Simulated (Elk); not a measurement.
# GdCu: levels along high-symmetry lines

```
Gd Cu
1.0
     3.48506    0.00000    0.00000
     0.00000    3.48506    0.00000
     0.00000    0.00000    3.48506
Gd Cu
1 1
Direct
  0.50000 0.50000 0.50000
  0.00000 0.00000 0.00000
```

Atoms are numbered in the order listed.

The cell is the one relaxed in the Materials Project (mp-614455), not relaxed further here; entries there can be hypothetical.

Where the f shell is localised, expect the real compound to differ from this run without U.

Runs of this kind can end on a higher state of the open shell or of the magnetic order, so this needn't be the ground state of the method.

No spin–orbit coupling, which matters for the heavy atoms here.

All numbers below come from Elk 11.2.3 with local patches, DFT, PBE, all-electron APW+lo, Dirac cores, scalar-relativistic bands.

Sampling and basis: a Γ-centred 8×8×8 k mesh, Fermi–Dirac smearing of 0.0816 eV, R·Kmax = 8 on the mean sphere radius, lmax = 10, spin-polarised from start moments Gd1 up, ending with a cell moment of 7.08 μB; no run of a second program bears this one out, and levels, gaps and moments can depend on Elk's basis and start.

Points in fractions of the reciprocal vectors of this cell: Γ (0, 0, 0), X (0, 0.5, 0), M (0.5, 0.5, 0), R (0.5, 0.5, 0.5). The path joins them by straight lines in the order Γ–X–M–Γ–R–X–R–M; legs that retrace an earlier one aren't tabulated. Energies are in eV from the Fermi level.

Question: Is there a gap?

Answer: none: bands cross the Fermi level, a metal.

Question: List the levels between -14 and 8 eV at the symmetry points.

Answer: 
Γ spin-up: -6.55, -4.53 (×3), -4.52 (×3), -4.47, -3.65 (×2), -2.86 (×3), 0.19 (×2), 4.93 (×3), 6.30 (×3)
Γ spin-down: -6.21, -3.54 (×2), -2.86 (×3), 0.46 (×3), 0.49 (×2), 0.50, 0.65, 0.97 (×2), 6.12 (×3), 6.77 (×3)
X spin-up: -4.65, -4.64, -4.56 (×2), -4.55, -4.45 (×2), -3.49, -3.23, -3.08, -2.84 (×2), -2.72, -1.97, 0.01, 1.58 (×2), 4.92, 6.56
X spin-down: -3.32, -3.23, -2.91 (×2), -2.82, -2.70, -1.93, 0.44, 0.50, 0.54 (×2), 0.66, 0.68 (×2), 0.99, 2.35 (×2), 6.17, 7.82
M spin-up: -4.60, -4.60, -4.53, -4.51, -4.50, -4.45, -4.44, -4.30, -3.63, -3.15 (×2), -2.58, -2.15, 0.68, 0.97 (×2), 3.35 (×2), 6.44
M spin-down: -4.10, -3.50, -3.11 (×2), -2.57, -2.03, 0.17 (×2), 0.50 (×2), 0.51, 0.64, 0.69, 1.45, 1.70 (×2), 4.30 (×2), 7.85
R spin-up: -4.62, -4.56 (×2), -4.54, -4.45 (×2), -4.45, -3.04 (×3), -2.57 (×2), -1.93 (×3), 1.67, 6.63 (×2), 6.97 (×3)
R spin-down: -3.00 (×3), -2.56 (×2), -1.46 (×3), -0.21, 0.50 (×2), 0.51, 0.61 (×2), 0.62, 2.47, 7.81 (×3)

Run time: the Elk run behind this (2 atoms in its input) took 4 min on one thread (processor not recorded).
